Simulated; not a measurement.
Ti2O: stiffness from a series of strains

```xyz
3
Lattice="2.9194 0.0000 0.0000 -1.4597 2.5283 0.0000 0.0000 0.0000 4.7130" Properties=species:S:1:pos:R:3 pbc="T T T"
Ti    1.4597    0.8428    1.3137
Ti    0.0000    1.6855    3.3993
O     0.0000    0.0000    0.0000
```

Atoms are numbered in the order listed.

The cell comes from COD entry 1532773, which wasn't checked; take it as a given geometry.

All numbers below come from DFT, PBEsol, all-electron LAPW, scalar-relativistic.

The runs use a Γ-centred 13×13×7 k mesh, Fermi–Dirac smearing of 0.05 eV, basis error target 1 meV/atom, no spin polarisation.

The strain is applied along the Cartesian axes of the cell as listed (the other components stay zero). Fractional coordinates are held (clamped ions).

σ is the change of stress from the unstrained cell, whose pressure is 4.44 GPa (positive in compression); in σ tension is positive, so slopes are stress–strain coefficients at that pressure. In a metal the k mesh adds noise.

Only quantities that a quadratic follows smoothly over the whole series are listed; rougher ones are left out.

| εxx = εyy | σzz (GPa) | σxx (GPa) |
| --- | --- | --- |
| -0.0200 | -5.66 | -11.16 |
| -0.0100 | -2.68 | -5.33 |
| 0.0000 | 0.00 | 0.00 |
| 0.0200 | 4.56 | 9.28 |

Q: Fit the series and read off the stiffness at zero strain.

A: Least-squares fits y = p0 + p1 x + p2 x² to the rows give σzz (GPa): p1 = 255, p2 = -1400; σxx (GPa): p1 = 511, p2 = -2400. So C13 + C23 = 255 GPa and C11 + C12 = 511 GPa, for these axes.

Q: One run, at εxx = εyy = 0.0100, is withheld. Predict its row.

A: The fits give 2.42, 4.88; the run gave 2.41, 4.86.

Timing: 5 timed runs behind this (inputs of 3 atoms) took 56 to 77 s of wall time each (median 74 s), on one thread of Arm Neoverse V2 or Intel Xeon Platinum 8259CL (Skylake/Cascade Lake). Launch command: `dft run input.yaml --threads 1 --pin off --max-ram 4096MiB --backend cpu --events-out ev --progress --plain --runs-dir out`. The hosts were shared with other jobs. The program was a development build.
